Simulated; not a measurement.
Computed with DFT, PBE, PAW with the program's default frozen-core files, scalar-relativistic.

Each compound is held at the geometry listed; prototypes and MP cells needn't be known phases (conventional cell, sites, settings):

SrSn2As2: R-3m, a = 4.20 Å, b = 4.20 Å, c = 26.73 Å, α = 90.00°, β = 90.00°, γ = 120.00°; Sr 3a (0.000 0.000 0.000), Sn 6c (0.333 0.667 0.875), As 6c (0.667 0.333 0.741); COD 1008735, reported; 8×8×8 k mesh, smearing 0.03 eV, no spin
YSn3: Pm-3m, a = 4.67 Å, b = 4.67 Å, c = 4.67 Å, α = 90.00°, β = 90.00°, γ = 90.00°; Y 1a (0.000 0.000 0.000), Sn 3c (0.000 0.500 0.500); COD 4343790, reported; 8×8×8 k mesh, smearing 0.03 eV, no spin
SnPd3: Pm-3m, a = 4.01 Å, b = 4.01 Å, c = 4.01 Å, α = 90.00°, β = 90.00°, γ = 90.00°; Sn 1a (0.000 0.000 0.000), Pd 3c (0.000 0.500 0.500); MP-relaxed cell mp-718; 10×10×10 k mesh, smearing 0.03 eV, no spin
GdSn3: Pm-3m, a = 4.67 Å, b = 4.67 Å, c = 4.67 Å, α = 90.00°, β = 90.00°, γ = 90.00°; Gd 1a (0.000 0.000 0.000), Sn 3c (0.000 0.500 0.500); COD 1523859, reported; 9×9×9 k mesh, smearing 0.05 eV, cell moment 6.8 μB from parallel starts

Where the f shell is localised, expect the real compound to differ from this run without U.

Semilocal functionals give too small gaps and can close them; gaps under 0.4 eV may also close off the mesh.

Spin–orbit coupling is left out, though it moves levels of the heavy atoms by tenths of an eV or more.

The table gives the Bader charge on Sn.

```json
{"compound": "SrSn2As2 (R-3m)", "charge": "+0.48 e", "gap": "0.09 eV"}
{"compound": "YSn3 (Pm-3m)", "charge": "?", "gap": "none"}
{"compound": "SnPd3 (Pm-3m)", "charge": "+0.87 e", "gap": "none"}
{"compound": "GdSn3 (Pm-3m)", "charge": "?", "gap": "none"}
```

Question: Fill in "charge" for the row "GdSn3 (Pm-3m)".

Answer: -0.42 e.

Question: What belongs in the row "YSn3 (Pm-3m)", column "charge"?

Answer: -0.48 e.

Run times: 4 timed runs behind this (inputs of 4 to 5 atoms) took 20 to 38 s of wall time each, on 1 to 2 threads (processor not recorded). The program was a development build.
